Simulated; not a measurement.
I need a single point of LaSe, space group Pm-3m. Use the Python package of the program (0.2.0). Use: PBE, PAW, cutoff 420 eV, 6×6×6 k-points, cold smearing of 0.1 eV, D3BJ dispersion.

```yaml
crystal:
  lattice:
    - [3.71358, 0.00000, 0.00000]
    - [0.00000, 3.71358, 0.00000]
    - [0.00000, 0.00000, 3.71358]
  atoms:
    - { symbol: La, position: [0.00000, 0.00000, 0.00000] }
    - { symbol: Se, position: [0.50000, 0.50000, 0.50000] }
```

Script `scf_lase.py`:
```python
# -*- coding: utf-8 -*-
import dft
import numpy as np
from pymatgen.core import Lattice, Structure
from pymatgen.io.ase import AseAtomsAdaptor


def main():
    pmg_structure = Structure(
        Lattice([(3.713578, 0.0, 0.0), (0.0, 3.713578, 0.0), (0.0, 0.0, 3.713578)]),
        ["La", "Se"],
        [
            (0.0, 0.0, 0.0),
            (0.5, 0.5, 0.5),
        ],
    )
    crystal = dft.Crystal.from_ase(AseAtomsAdaptor.get_atoms(pmg_structure))

    job = crystal.calculation()
    job = job.occupations("Marzari-Vanderbilt")
    job = job.kpoints(density=3.1)
    job = job.basis(420)
    job = job.functional("PBE", dispersion="d3bj").compute(stress=True)
    res = job.run()
    data = res.report

    n_atoms = len(data["lattice"]["sites"])
    print("F =", round(data["free_energy_ev"], 4), "eV for", n_atoms, "atoms")
    print("E(sigma -> 0) =", round(data["energy_sigma0_ev"], 4), "eV, TS =", round(data["entropy_ts_ev"], 5), "eV")
    print("closed by", data["closed_by"], "after", data["n_iterations"], "iterations")

    sigma = data["stress_gpa"]
    voigt = [sigma[0][0], sigma[1][1], sigma[2][2], sigma[1][2], sigma[0][2], sigma[0][1]]
    print("stress xx yy zz yz xz xy (GPa):", " ".join(f"{s:.3f}" for s in voigt))
    print("P =", round(10 * float(np.mean(voigt[:3])), 2), "kbar")

    print("energy terms (eV)")
    for term, value in data["components"].items():
        if abs(value) > 1e-9:
            print(f"  {term:26s} {value:16.5f}")


if __name__ == "__main__":
    main()
```

```console
$ python scf_lase.py
F = -11723.5808 eV for 2 atoms
E(sigma -> 0) = -11723.5792 eV, TS = 0.00474 eV
closed by deck_thresholds after 6 iterations
stress xx yy zz yz xz xy (GPa): -2.766 -2.766 -2.766 0.000 0.000 0.000
P = -27.66 kbar
energy terms (eV)
  e_band                           -340.37143
  e_kinetic                         313.53280
  e_local                         -2622.11555
  e_nonlocal                       -500.70983
  e_hartree                        1280.75879
  e_xc                             -245.31349
  e_vxc                            -248.22748
  e_paw                           -7327.68207
  e_vpaw                            155.63219
  e_augmentation_tail                -0.00063
  e_ewald                         -2621.12366
  e_disp                             -0.92240
  e_smearing                         -0.00474
```

Notes:
- Absolute energies stand on the zero of these potentials, so only differences at equal settings mean something. A total without «per atom» is that of the cell as typed.
- The energy terms are those on the plane-wave grid, with the one-centre PAW part apart; e_band, e_vxc and e_vpaw aren't summands of the total.
- Dispersion corrections can be off by several per cent in the lattices of metals, and by several GPa in the pressure at a fixed cell.
- For a metal this k-point mesh is coarse: on a finer one energies can move by several to tens of meV an atom and pressures by half a GPa or more, differences at one mesh by less.
- The structure comes from a database of computed cells and needn't be a stable or known phase.
- Levels are Kohn-Sham eigenvalues on this mesh, without spin-orbit coupling.

(A comment or docstring line of the script was reworded after the run, the code is as it ran; lines on the test bed's own set-up are left out of the output.)

Timing: of two timed runs behind this (inputs of 2 atoms), the shorter took 1.4 s of wall time and the longer 2.7 s, on one thread (processor not recorded). The program was a development build.
